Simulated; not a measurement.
**LiGa: levels along high-symmetry lines**

```
Li Ga
1.0
     0.00000    3.08450    3.08450
     3.08450    0.00000    3.08450
     3.08450    3.08450    0.00000
Li Ga
2 2
Cartesian
  0.0000 0.0000 0.0000
  1.5422 1.5422 1.5422
  3.0845 3.0845 3.0845
  4.6267 4.6267 4.6267
```

Atom numbers follow the list: Li1, Li2, Ga3, Ga4.

The cell is COD entry 1540165, as deposited and not checked against the literature; nothing was relaxed.

Computed with DFT, PBE, all-electron LAPW, scalar-relativistic.

Numerical set-up: a Γ-centred 12×12×12 k mesh, Fermi–Dirac smearing of 0.05 eV, basis error target 0.5 meV/atom, no spin polarisation.

Points in fractions of the reciprocal vectors of this cell: Γ (0, 0, 0), X (0.5, 0, 0.5), U (0.625, 0.25, 0.625), K (0.375, 0.375, 0.75), L (0.5, 0.5, 0.5), W (0.5, 0.25, 0.75). The path runs Γ–X–U–K–Γ–L–W–X. Energies are in eV from the Fermi level; (×n) counts levels within 4 meV of each other, which need not be degenerate by symmetry.

Problem. Metal or insulator at this level of theory?

Solution. No gap opens: metallic or semimetallic.

Problem. Tabulate bands 22 to 27, counted from the lowest band of the run, along the path.

Solution. 
| k (1/Å) | point | band 22 | band 23 | band 24 | band 25 | band 26 | band 27 |
| --- | --- | --- | --- | --- | --- | --- | --- |
| 0.00 | Γ | 0.46 | 0.46 | 0.46 | 0.63 | 0.99 | 0.99 |
| 0.15 |  | -0.58 | -0.34 | -0.34 | 0.90 | 1.68 | 1.88 |
| 0.29 |  | -1.72 | -1.22 | -1.22 | 0.70 | 2.31 | 2.98 |
| 0.44 |  | -2.91 | -1.97 | -1.97 | 0.46 | 1.46 | 3.94 |
| 0.58 |  | -4.10 | -2.57 | -2.57 | 0.23 | 0.80 | 4.78 |
| 0.73 |  | -5.25 | -3.00 | -3.00 | 0.06 | 0.36 | 5.64 |
| 0.87 |  | -6.33 | -3.26 | -3.26 | -0.04 | 0.09 | 6.59 |
| 1.02 | X | -7.31 | -3.35 | -3.35 | -0.03 | -0.03 | 7.50 |
| 1.07 |  | -7.30 | -3.39 | -3.34 | -0.03 | 0.04 | 7.42 |
| 1.12 |  | -7.27 | -3.50 | -3.31 | -0.02 | 0.25 | 7.18 |
| 1.17 |  | -7.22 | -3.66 | -3.25 | -0.01 | 0.57 | 6.86 |
| 1.22 |  | -7.15 | -3.83 | -3.18 | 0.00 | 0.96 | 6.49 |
| 1.28 |  | -7.06 | -3.99 | -3.09 | 0.02 | 1.41 | 6.10 |
| 1.33 |  | -6.95 | -4.12 | -2.98 | 0.05 | 1.91 | 5.71 |
| 1.38 | U | -6.81 | -4.21 | -2.85 | 0.08 | 2.42 | 5.32 |
| 1.47 |  | -6.73 | -4.21 | -2.89 | 0.27 | 2.67 | 4.72 |
| 1.56 |  | -6.66 | -4.15 | -3.07 | 0.75 | 2.79 | 3.98 |
| 1.65 |  | -6.61 | -4.07 | -3.23 | 1.31 | 2.52 | 3.71 |
| 1.74 |  | -6.61 | -4.07 | -3.23 | 1.31 | 2.52 | 3.71 |
| 1.82 |  | -6.66 | -4.15 | -3.07 | 0.75 | 2.79 | 3.98 |
| 1.91 |  | -6.73 | -4.21 | -2.89 | 0.27 | 2.67 | 4.72 |
| 2.00 | K | -6.81 | -4.21 | -2.85 | 0.08 | 2.42 | 5.32 |
| 2.16 |  | -6.30 | -4.23 | -2.34 | 0.19 | 3.88 | 4.22 |
| 2.31 |  | -5.60 | -3.90 | -1.69 | 0.35 | 3.25 | 3.68 |
| 2.47 |  | -4.71 | -3.30 | -0.93 | 0.53 | 2.44 | 3.01 |
| 2.62 |  | -3.64 | -2.50 | -0.19 | 0.68 | 1.81 | 2.68 |
| 2.77 |  | -2.39 | -1.53 | 0.30 | 0.77 | 1.35 | 2.64 |
| 2.93 |  | -0.97 | -0.45 | 0.45 | 0.80 | 1.08 | 1.81 |
| 3.08 | Γ | 0.46 | 0.46 | 0.46 | 0.63 | 0.99 | 0.99 |
| 3.21 |  | -0.80 | 0.15 | 0.15 | 0.72 | 1.35 | 1.35 |
| 3.33 |  | -2.13 | -0.25 | -0.25 | 0.57 | 1.83 | 1.83 |
| 3.46 |  | -3.36 | -0.58 | -0.58 | 0.37 | 1.88 | 1.88 |
| 3.59 |  | -4.46 | -0.81 | -0.81 | 0.19 | 1.55 | 1.55 |
| 3.71 |  | -5.40 | -0.96 | -0.96 | 0.05 | 1.20 | 1.20 |
| 3.84 |  | -6.11 | -1.04 | -1.04 | -0.03 | 0.96 | 0.96 |
| 3.96 | L | -6.39 | -1.06 | -1.06 | -0.06 | 0.87 | 0.87 |
| 4.07 |  | -6.38 | -1.62 | -1.25 | 0.30 | 1.02 | 1.19 |
| 4.17 |  | -6.35 | -2.44 | -1.67 | 0.57 | 1.36 | 2.12 |
| 4.27 |  | -6.34 | -3.17 | -2.17 | 0.78 | 1.73 | 3.28 |
| 4.38 |  | -6.38 | -3.72 | -2.68 | 1.04 | 2.08 | 4.34 |
| 4.48 |  | -6.54 | -4.03 | -3.15 | 1.35 | 2.37 | 3.80 |
| 4.58 |  | -6.85 | -4.06 | -3.56 | 1.72 | 2.40 | 3.59 |
| 4.68 | W | -7.23 | -3.88 | -3.88 | 2.11 | 2.11 | 3.80 |
| 4.76 |  | -7.24 | -3.86 | -3.86 | 1.90 | 1.90 | 4.06 |
| 4.83 |  | -7.25 | -3.79 | -3.79 | 1.46 | 1.46 | 4.63 |
| 4.90 |  | -7.26 | -3.70 | -3.70 | 1.01 | 1.01 | 5.31 |
| 4.98 |  | -7.28 | -3.58 | -3.58 | 0.59 | 0.59 | 6.05 |
| 5.05 |  | -7.29 | -3.47 | -3.47 | 0.26 | 0.26 | 6.76 |
| 5.12 |  | -7.30 | -3.38 | -3.38 | 0.04 | 0.04 | 7.33 |
| 5.19 | X | -7.31 | -3.35 | -3.35 | -0.03 | -0.03 | 7.50 |

The run behind this (4 atoms in its input) took 55 s (wall time) on one thread of Arm Neoverse V1, with a peak memory of 0.58 GiB. Command: `dft run input.yaml --threads 1 --pin off --max-ram 4096MiB --backend cpu --events-out ev --progress --plain --runs-dir out`. The host was shared, and the program was a development build.
